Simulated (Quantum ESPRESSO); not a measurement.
SiC (Moissanite 3C):

```
Si C
1.0
     0.00000    2.17900    2.17900
     2.17900    0.00000    2.17900
     2.17900    2.17900    0.00000
Si C
1 1
Direct
  0.00000 0.00000 0.00000
  0.75000 0.75000 0.75000
```

Base run:

```yaml
Program: Quantum ESPRESSO 7.5
Functional: BLYP
Potentials_or_basis: GBRV 1.5 PBE
Cutoff: 612 eV
Density_cutoff: 4898 eV
k_mesh: 8 × 8 × 8, shifted
Occupations: fermi-dirac, width 0.05 eV
Spin: no spin polarisation
```

Its results: pressure 8.8 GPa; electronic dielectric tensor (diagonal) 6.67.

Q: The run is repeated on the same cell with these changes: functional from BLYP to AM05. What comes out?

A: Pressure 0.5 GPa; electronic dielectric tensor (diagonal) 7.09.

AM05 binds more tightly than BLYP, so the same cell stands under less pressure.

Caveats: the potentials were made for another functional, which shifts forces and pressure; the cell is more than 3 GPa from zero pressure, which shifts response properties (some runs).

Not every run made on this cell is shown here.

Of two timed runs behind this (inputs of 2 atoms), the shorter took 43 s of wall time and the longer 44 s, on one thread of Arm Neoverse V1. The hosts were shared, so the times are rough.
